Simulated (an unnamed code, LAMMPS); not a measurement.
# Charge trapping in Al2O3 with crystalline order left by the classical run (155 atoms)

Does an extra electron or hole in Al2O3 with crystalline order left by the classical run (155 atoms) stay spread out, or do the atoms trap it?

Program: the unnamed code. Level of theory: Kohn-Sham DFT, PBE, PAW (set soft_1), plane waves. Results are calculated unless marked as measured.

### 1. The starting structure

The cell holds 155 atoms: 62 Al and 93 O. Its edges and angles: a = 11.340 Å, b = 11.340 Å, c = 11.340 Å, α = 90.0°, β = 90.0°, γ = 90.0°. 155 atoms (62 Al, 93 O) placed at random at 3.6 g/cm³, melted at 5000 K for 10 ps at fixed volume with the Morse and Coulomb pair potential with partial charges (Pedone, Malavasi, Menziani, Cormack and Segre, J. Phys. Chem. B 110, 11780 (2006)). Quenched from 5000 K to 300 K at 20 K/ps and fixed volume, held 5 ps, then minimised at fixed cell.

Limits known from the start: The quench rate of 20 K/ps is many orders above laboratory rates, so the cell is likely richer in defects and strain than a real sample. The network of bonds at the start is that of the classical potential that made the cell, and needn't be the one that DFT or experiment would give. The Brillouin zone is sampled at Γ only, in a cell whose shortest periodic width is 11 Å.

### 2. Single point at the start

A single point comes first, to see the forces before anything moves.

Contents of input.yaml:

```yaml
crystal:
  lattice:
    - [11.3402, 0.0, 0.0]
    - [0.0, 11.3402, 0.0]
    - [0.0, 0.0, 11.3402]
  atoms:
    - { symbol: Al, position: [0.14992, 0.91733, 0.64173] }
    - { symbol: Al, position: [0.11758, 0.45407, 0.62948] }
    - { symbol: Al, position: [0.52477, 0.10039, 0.45453] }
    - { symbol: Al, position: [0.0481, 0.95574, 0.19074] }
    - { symbol: Al, position: [0.01551, 0.68467, 0.72764] }
    - { symbol: Al, position: [0.50764, 0.74595, 0.2137] }
    - { symbol: Al, position: [0.5402, 0.02211, 0.16465] }
    - { symbol: Al, position: [0.61839, 0.22397, 0.67162] }
    - { symbol: Al, position: [0.6582, 0.05643, 0.89748] }
    - { symbol: Al, position: [0.30605, 0.80214, 0.41548] }
    - { symbol: Al, position: [0.74255, 0.319, 0.86677] }
    - { symbol: Al, position: [0.39366, 0.2715, 0.30729] }
    - { symbol: Al, position: [0.77081, 0.97689, 0.38129] }
    - { symbol: Al, position: [0.8961, 0.69958, 0.28425] }
    - { symbol: Al, position: [0.39322, 0.64316, 0.01572] }
    - { symbol: Al, position: [0.28145, 0.05199, 0.40256] }
    - { symbol: Al, position: [0.91705, 0.01824, 0.70242] }
    - { symbol: Al, position: [0.75116, 0.14762, 0.13069] }
    - { symbol: Al, position: [0.02458, 0.10332, 0.44165] }
    - { symbol: Al, position: [0.53588, 0.47676, 0.17896] }
    - { symbol: Al, position: [0.01915, 0.85085, 0.45319] }
    - { symbol: Al, position: [0.68405, 0.59854, 0.33396] }
    - { symbol: Al, position: [0.5968, 0.54247, 0.55361] }
    - { symbol: Al, position: [0.25447, 0.54626, 0.82935] }
    - { symbol: Al, position: [0.26084, 0.79795, 0.81374] }
    - { symbol: Al, position: [0.91094, 0.608, 0.99558] }
    - { symbol: Al, position: [0.15154, 0.1913, 0.64059] }
    - { symbol: Al, position: [0.37355, 0.53817, 0.35068] }
    - { symbol: Al, position: [0.50381, 0.27991, 0.02943] }
    - { symbol: Al, position: [0.92566, 0.87294, 0.9698] }
    - { symbol: Al, position: [0.6026, 0.80669, 0.97583] }
    - { symbol: Al, position: [0.65337, 0.3241, 0.35754] }
    [... 117 atom lines left out ...]
    - { symbol: O, position: [0.11622, 0.79801, 0.74986] }
    - { symbol: O, position: [0.89752, 0.89328, 0.80843] }
    - { symbol: O, position: [0.24913, 0.91576, 0.92206] }
    - { symbol: O, position: [0.02643, 0.24297, 0.97609] }
    - { symbol: O, position: [0.00182, 0.9506, 0.58314] }
    - { symbol: O, position: [0.86043, 0.10456, 0.40252] }
kpoints:
  mp_grid: { grid: [1, 1, 1] }
hamiltonian:
  xc: pbe
  pseudopotentials: { kind: paw, paw: { folder: soft_1 } }
scf:
  occupations: { method: gaussian, width: 0.05 }
output:
  forces: true
```

Command:

```bash
$ dft run input.yaml --threads 4 --pin off --max-ram 8192MiB --backend cpu --events-out ev --progress --plain --runs-dir out
```

Numbers of over 12 decimals in the logs are rounded to 6 here.

Log:

```text
[...]
Pseudopotentials: kind: paw
Pseudopotential: Al, paw, valence charge 3, recommended cutoff 420 eV (normal), soft_1/Al.paw
Pseudopotential: O, paw, valence charge 6, recommended cutoff 420 eV (normal), soft_1/O.paw
[...]
Crystal: 155 atoms, lattice volume = 1458.351 Å³
Basis set: ecut = 420 eV, 28425 PW (Γ), exchange–correlation on 160×160×160 points (8 copies of the dense FFT grid, shifted against one another)
Bands: 527, of which v1, the nominal top of the filled ones, is band 372 counted from 1 (371 counted from 0)
Symmetry: 1 space group operations
Space group: P1 (ITA 1), of the structure as read, at distance tolerance 1.1e-4 Å
k-points: 1
[...]
Initial density: superposition of atomic densities (chi_scale 0.1, normalization cell, long waves kept (reshape's long-wave potential 0.04 eV rms))
Initial wavefunctions: pseudopotential atomic-orbital guess
[...]
SCF iter   1: F=—  HF=-86377.668676 eV  |F-HF|=—  |Δ(HF+E_count)|=         —  Δρ=1.35e-1  dr2=2.58e2  ethr=3.10e-3  ⟨swp⟩=6.0  Hψ=2238  notcnv=0  defer=57
preconditioner: auto → Resta (q_TF=auto, 2.439 Å⁻¹)  ε∞=3.3  [insulator: Δε(μ)=5.704 eV  Ē_g=17.451 eV  σ=0.050 eV  W_gap=1.00  n_scr=364 (ndim 8)  ℏωp=26.5 eV  f_vac=0.000  D(μ)=0.00/eV (n_scr^D=0)  ε∞_Penn≈3.3]
SCF iter   2: F=—  HF=-86309.428373 eV  |F-HF|=—  |Δ(HF+E_count)|=    6.82e1  Δρ=4.51e-2  dr2=1.55e1  ethr=3.10e-3  ⟨swp⟩=3.0  Hψ=992  notcnv=0  defer=148
SCF iter   3: F=—  HF=-86307.152848 eV  |F-HF|=—  |Δ(HF+E_count)|=    2.28e0  Δρ=2.31e-2  dr2=4.73e0  ethr=2.08e-3  ⟨swp⟩=2.0  Hψ=614  notcnv=0  defer=148
SCF iter   4: F=—  HF=-86306.975336 eV  |F-HF|=—  |Δ(HF+E_count)|=   1.78e-1  Δρ=1.78e-3  dr2=3.16e-2  ethr=6.35e-4  ⟨swp⟩=4.0  Hψ=760  notcnv=0  defer=148
SCF iter   5: F=—  HF=-86307.005721 eV  |F-HF|=—  |Δ(HF+E_count)|=   3.04e-2  Δρ=5.00e-4  dr2=3.25e-3  ethr=4.25e-6  ⟨swp⟩=2.0  Hψ=778  notcnv=0  defer=52
automatic band count: iteration 5 solves 431 bands in place of 527: the levels show a gap, and the empty bands left out lie too high to hold charge; the band table lists the bands solved (type scf.n_extra_bands for more)
SCF iter   6: F=—  HF=-86307.006671 eV  |F-HF|=—  |Δ(HF+E_count)|=   9.50e-4  Δρ=1.19e-4  dr2=2.62e-4  ethr=4.37e-7  ⟨swp⟩=2.0  Hψ=673  notcnv=0  defer=52
SCF iter   7: F=—  HF=-86307.006711 eV  |F-HF|=—  |Δ(HF+E_count)|=   3.98e-5  Δρ=3.60e-5  dr2=2.16e-5  ethr=3.52e-8  ⟨swp⟩=2.0  Hψ=673  notcnv=0  defer=52
SCF iter   8: F=—  HF=-86307.004686 eV  |F-HF|=—  |Δ(HF+E_count)|=   2.03e-3  Δρ=1.31e-5  dr2=2.02e-6  ethr=2.90e-9  ⟨swp⟩=2.0  Hψ=751  notcnv=0  defer=52
SCF iter   9: F=—  HF=-86307.004685 eV  |F-HF|=—  |Δ(HF+E_count)|=   1.16e-7  Δρ=3.81e-6  dr2=2.38e-7  ethr=2.72e-10  ⟨swp⟩=2.0  Hψ=684  notcnv=0  defer=52
SCF iter  10: F=-86307.004685 eV  HF=-86307.004685 eV  |F-HF|=9.56e-9  |Δ(HF+E_count)|=   1.29e-8  Δρ=9.98e-7  dr2=1.54e-8  ethr=1.34e-11  ⟨swp⟩=4.0  Hψ=1324  notcnv=0
SCF 1 converged in 10 iterations: F = -86307.004685 eV  dr2 = 1.54e-8
[...]
SCF converged after 10 iterations
Free energy (F): -86307.004685 eV
Harris-Foulkes:  -86307.004685 eV  (|F-HF|=9.56e-9)
Internal energy: -86307.004685 eV  (E = F + TS)
E sigma→0 (E₀):  -86307.004685 eV
Fermi energy:    9.299130 eV
--- Per-component energies (eV) ---
[...]
Σ components = -86307.004685   (vs F -86307.004685, Δ=0.00e0)
--- Forces (eV/Å), atoms counted from 1 ---
  atom   1  Al    -0.00667813     0.19973698     0.07153698
  atom   2  Al    -0.06589234    -0.00433632    -0.00105467
  atom   3  Al    -0.13288494     0.03028567     0.15651940
  atom   4  Al    -0.18443107     0.25063629    -0.01645537
[...]
atom 155  O      0.80493249     0.33018662    -0.85503507
  max |Σ_I F_I| component: 6.89e-5 eV/Å
```

The job ended after 21 s (4 threads of Arm Neoverse V2, shared host; peak memory 2.1 GiB).

In the SCF lines HF is the Harris–Foulkes energy and dr2 the Hartree energy of the density residual, in eV; the loop may stop once dr2 is under the threshold and the program's other checks hold. Hψ counts applications of the Hamiltonian.

The r.m.s. force at the start is 0.41 eV/Å.

### 3. Relaxation

With the cell held, the atoms are moved downhill towards a nearby minimum.

Contents of input.yaml:

```yaml
crystal:
  lattice:
    - [11.3402, 0.0, 0.0]
    - [0.0, 11.3402, 0.0]
    - [0.0, 0.0, 11.3402]
  atoms:
    [... the 155 atom lines of step 2 ...]
kpoints:
  mp_grid: { grid: [1, 1, 1] }
hamiltonian:
  xc: pbe
  pseudopotentials: { kind: paw, paw: { folder: soft_1 } }
scf:
  occupations: { method: gaussian, width: 0.05 }
output:
  forces: true
relax:
  f_tol: 0.05
  max_steps: 120
```

Log:

```text
[...]
Crystal: 155 atoms, lattice volume = 1458.351 Å³
Basis set: ecut = 420 eV, 28425 PW (Γ), exchange–correlation on 160×160×160 points (8 copies of the dense FFT grid, shifted against one another)
Bands: 527, of which v1, the nominal top of the filled ones, is band 372 counted from 1 (371 counted from 0)
Symmetry: 1 space group operations
[...]
k-points: 1
[...]
SCF iter   1: F=—  HF=-86377.668676 eV  |F-HF|=—  |Δ(HF+E_count)|=         —  Δρ=1.35e-1  dr2=2.58e2  ethr=3.10e-3  ⟨swp⟩=6.0  Hψ=2238  notcnv=0  defer=57
[...]
SCF iter   6: F=—  HF=-86307.004633 eV  |F-HF|=—  |Δ(HF+E_count)|=   9.38e-4  Δρ=1.20e-4  dr2=2.66e-4  ethr=4.39e-7  ⟨swp⟩=2.0  Hψ=673  notcnv=0  defer=148
SCF iter   7: F=-86307.004676 eV  HF=-86307.004686 eV  |F-HF|=9.84e-6  |Δ(HF+E_count)|=   5.26e-5  Δρ=3.58e-5  dr2=2.15e-5  ethr=8.40e-9  ⟨swp⟩=2.0  Hψ=1533  notcnv=0
SCF 1 converged in 7 iterations: F = -86307.004676 eV  dr2 = 2.15e-5
[...]
relax step   1: F+E_penalty+E_count = -86307.00467597 eV  Δ(F+E_penalty+E_count) = +0.000e0 eV  max|allowed force component| = 1.385e0 eV/Å  Δτ_max = 0.0000 Å  (7 SCF iters, dr2 threshold 6.25e-5 eV, accepted)
[...]
relax step   2: F+E_penalty+E_count = -86308.31029927 eV  Δ(F+E_penalty+E_count) = -1.306e0 eV  max|allowed force component| = 7.245e-1 eV/Å  Δτ_max = 0.0454 Å  (6 SCF iters, dr2 threshold 1.00e-4 eV, accepted)
[...]
relax step   3: F+E_penalty+E_count = -86309.77439032 eV  Δ(F+E_penalty+E_count) = -1.464e0 eV  max|allowed force component| = 2.027e-1 eV/Å  Δτ_max = 0.2000 Å  (6 SCF iters, dr2 threshold 3.28e-5 eV, accepted)
relax step   4: F+E_penalty+E_count = -86309.86020972 eV  Δ(F+E_penalty+E_count) = -8.582e-2 eV  max|allowed force component| = 7.035e-2 eV/Å  Δτ_max = 0.2000 Å  (6 SCF iters, dr2 threshold 3.22e-6 eV, accepted)
[...]
relax step   5: F+E_penalty+E_count = -86309.87141693 eV  Δ(F+E_penalty+E_count) = -1.121e-2 eV  max|allowed force component| = 2.649e-2 eV/Å  Δτ_max = 0.0565 Å  (7 SCF iters, accepted)
SCF converged after 7 iterations
Free energy (F): -86309.871417 eV
[...]
Internal energy: -86309.871417 eV  (E = F + TS)
E sigma→0 (E₀):  -86309.871417 eV
Fermi energy:    9.272907 eV
[...]
Σ components = -86309.871417   (vs F -86309.871417, Δ=0.00e0)
--- Forces (eV/Å), atoms counted from 1 ---
  atom   1  Al     0.00105124     0.00071696    -0.00758589
  atom   2  Al     0.01831352     0.00711493    -0.00133133
  atom   3  Al     0.00060130    -0.00271473    -0.00323004
  atom   4  Al     0.01687919    -0.01779259    -0.00167761
[...]
atom 155  O      0.00044151    -0.00137147     0.00347311
  max |Σ_I F_I| component: 2.40e-5 eV/Å
--- Relaxed structure (5 steps of the walk, 5 accepted, 0 SCFs on fresh bases) ---
  F+E_penalty+E_count = -86309.87141693 eV   max|allowed force component| = 2.649e-2 eV/Å
  atoms:
    - { symbol: Al, position: [0.149013, 0.922109, 0.636112] }
    - { symbol: Al, position: [0.117506, 0.451056, 0.625168] }
    - { symbol: Al, position: [0.526777, 0.093321, 0.457478] }
    - { symbol: Al, position: [0.040378, 0.967400, 0.187721] }
[...]
- { symbol: O, position: [0.858565, 0.102052, 0.399111] }
```

Wall time 84 s (4 threads); peak memory 2.1 GiB.

The relaxation converged after 5 steps, 2.87 eV below its start, with a largest force component of 0.026 eV/Å.

(Continued in part 2 of 4.)

[Logs are printed without paths, hosts, clocks, repeated set-up lines and the standing remarks that a program may print on its own settings, such as how far it seeks lower states.]

[Hosts, paths, dates, database ids (printed as entryN), source tags and the programs' standing remarks are cut or masked in the printed files.]
